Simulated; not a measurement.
**SnO2: La on a Sn site**

Level of theory: PBEsol, collinear spin where a state has unpaired electrons to hold, scalar-relativistic; plane waves to 420 eV (PAW set soft_2), k-mesh 3×3×3.

The relaxed host crystal (Kohn–Sham gap 0.92 eV over the whole zone):

```xyz
6
Lattice="4.7684 0.0000 0.0000 0.0000 4.7684 0.0000 0.0000 0.0000 3.2124" Properties=species:S:1:pos:R:3 pbc="T T T"
Sn    2.3842    2.3842    1.6062
Sn    0.0000    0.0000    0.0000
O     0.9239    3.8446    1.6062
O     3.8446    0.9239    1.6062
O     1.4604    1.4604    0.0000
O     3.3081    3.3081    0.0000
```

Supercell of 24 atoms, rows of the matrix [[-1,1,0],[-1,-1,0],[1,0,2]] times the cell vectors; La on a Sn site at (0.500, 0.500, 0.500) in fractions of the cell above. Atoms are relaxed at the host's cell; charged cells sit in a uniform background. The cell loses 1 of its 8 Sn, so this is a heavily doped crystal.

Task: How does the lattice relax around the defect, and where do the electrons go?

Result: Distances from the La atom (Å), by shell of the perfect crystal:

```csv
shell,perfect crystal,charge 0,charge -1
6 O,2.07,2.26 (2.19 to 2.29),2.26 (2.18 to 2.31)
```

| charge | moment of the cell (μB) | moment on La (μB) | 4f electrons on La | gap of the cell on the mesh (eV) | carriers |
| --- | --- | --- | --- | --- | --- |
| 0 | 0.00 | 0.00 | 0.4 | 0.00 | in a band of the host or near its edge |
| -1 | 0.00 | 0.00 | – | 0.94 | none in the bands |

On this mesh the host's own supercell has a gap of 0.92 eV.

Task: What do these numbers say about the valence and the carriers?

Result: At charge 0 a carrier lies in a band of the host or at its edge (levels aligned by the semicore states), so it isn't shown to be bound to the defect (semilocal functionals spread carriers too far and can miss a bound one), and no level is taken from that state.

No formation energy is given, since the neutral cell holds a carrier in a band.

Caveats: at charge 0: net starting moment lost, the odd electron ends without a moment, so a state with one unpaired electron may lie lower; semilocal functionals make gaps too small, which shifts levels too; small supercell, so energies and levels can be off by tenths of an eV; the atoms kept the symmetry of the start, so a distorted state could lie lower.

Lanthanum behaves as a trivalent ion on a tetravalent site, and so as a single acceptor. The neutral cell is one electron short of filled valence bands. Adding that electron removes the carrier and restores a gap of 0.94 eV, close to the host's 0.92 eV, so the missing electron was a hole in states of mainly O 2p character. The 4f count of 0.4 doesn't contradict an empty 4f shell, as it probably reflects oxygen charge and weak covalent mixing within the La projection sphere.

The oxygen shell moves outward from 2.07 to 2.26 Å because La³⁺ is much larger than Sn⁴⁺. The mean distance is the same in both charge states, which points to ionic size rather than the hole as the cause. The La–O bonds nevertheless remain short for trivalent lanthanum, suggesting that the stiff rutile framework keeps the ion under compression. Acceptor character alone doesn't establish p-type conductivity, since compensation by donors such as oxygen vacancies was not examined.

Run times: 6 of the runs behind this took 2.2 to 71 s of wall time each (median 12 s), on 8 threads of Arm Neoverse V1. For example: PBEsol single point (24 atoms), 2.2 s; PBEsol cell relaxation (6 atoms), 5.2 s; PBEsol phonon run, 29 s; PBEsol relaxation (2 runs, 24 atoms), 20 to 71 s each. Launch command: `dft run input.yaml --threads 8 --pin off --max-ram 16384MiB --backend cpu --events-out ev --progress --plain --runs-dir out`. The times give a sense of scale, and aren't a controlled comparison. The machines were shared, so the times are rough. The program was a development build.
